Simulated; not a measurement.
**How much do the gradients of CaSiO3 depend on the method?**

Cell: a computed structure from the Materials Project (it need not be an observed phase).

Space group P2_1/c (No. 14); a = 7.0842, b = 7.3254, c = 15.4346 Å, β = 95.46°.

```csv
site,Wyckoff,site symmetry,x,y,z
Ca1,4e,1,0.0292,0.1244,0.2526
Ca5,4e,1,0.2635,0.3785,0.1022
Ca9,4e,1,0.2605,0.8731,0.1000
Si13,4e,1,0.5569,0.1236,0.1985
Si17,4e,1,0.7691,0.4076,0.0925
Si21,4e,1,0.7693,0.8414,0.0923
O25,4e,1,0.5929,0.9446,0.1358
O29,4e,1,0.5939,0.3032,0.1358
O33,4e,1,0.7270,0.6242,0.1097
O37,4e,1,0.3305,0.1250,0.2014
O39,4e,1,0.7006,0.1235,0.2855
O41,4e,1,0.7628,0.3720,0.9902
O45,4e,1,0.7660,0.8775,0.9906
O49,4e,1,0.9639,0.6128,0.6519
O53,4e,1,0.9649,0.1391,0.6506
```

One atom of each set is listed.

First run. Computed with an electronic-structure code: DFT, PBE, plane waves and PAW, scalar-relativistic, 420 eV cutoff, Γ-centred 3×3×2 k-points, Fermi–Dirac smearing 0.02 eV.

```csv
site,V_zz (10²¹ V/m²),η
Ca1,1.25,0.61
Ca5,-2.21,0.36
Ca9,-2.33,0.43
Si13,-4.48,0.57
Si17,-3.60,0.42
O25,8.10,0.52
O29,8.12,0.52
O33,8.46,0.09
O37,4.98,0.39
O39,4.81,0.06
O41,4.33,0.04
O45,4.17,0.29
O49,4.30,0.13
O53,4.30,0.11
```

Second run. The same atoms and settings, except that the functional is r2SCAN and the cutoff is 500 eV.

**Question.** Given the first result, estimate the second.

**Answer.** 

```csv
site,V_zz,η,change of V_zz
Ca1,1.35,0.53,+0.10
Ca5,-2.29,0.37,-0.08
Ca9,-2.38,0.44,-0.05
Si13,-4.54,0.56,-0.06
Si17,-3.63,0.42,-0.03
O25,8.04,0.51,-0.06
O29,8.06,0.50,-0.06
O33,8.37,0.08,-0.09
O37,4.92,0.42,-0.06
O39,4.71,0.05,-0.10
O41,4.13,0.09,-0.20
O45,3.96,0.23,-0.21
O49,4.22,0.16,-0.08
O53,4.22,0.13,-0.08
```

The largest change of V_zz is on O45, from 4.17 to 3.96. In per cent, |V_zz| changes by +2 to +8 on Ca, +1 on Si, -5 to -1 on O (all sites that start above 0.5). The table leaves out 1 of the 15 sites, with |V_zz| up to 4.05; their tensors move by 0.04 at most along any direction. The statements above cover all sites.

For the first run: The largest force is 0.4 eV/Å, so the atoms aren't at the calculated equilibrium and relaxing them would move these values.

Cost: of two timed runs behind this (inputs of 60 atoms), the shorter took 3.9 min of wall time and the longer 8.4 min, on one thread of Arm Neoverse V1. Launch command: `dft run input.yaml --threads 1 --pin off --max-ram 3072MiB --backend cpu --events-out ev --progress --plain --runs-dir out`. The hosts were shared, so the times are rough. The program was a development build.
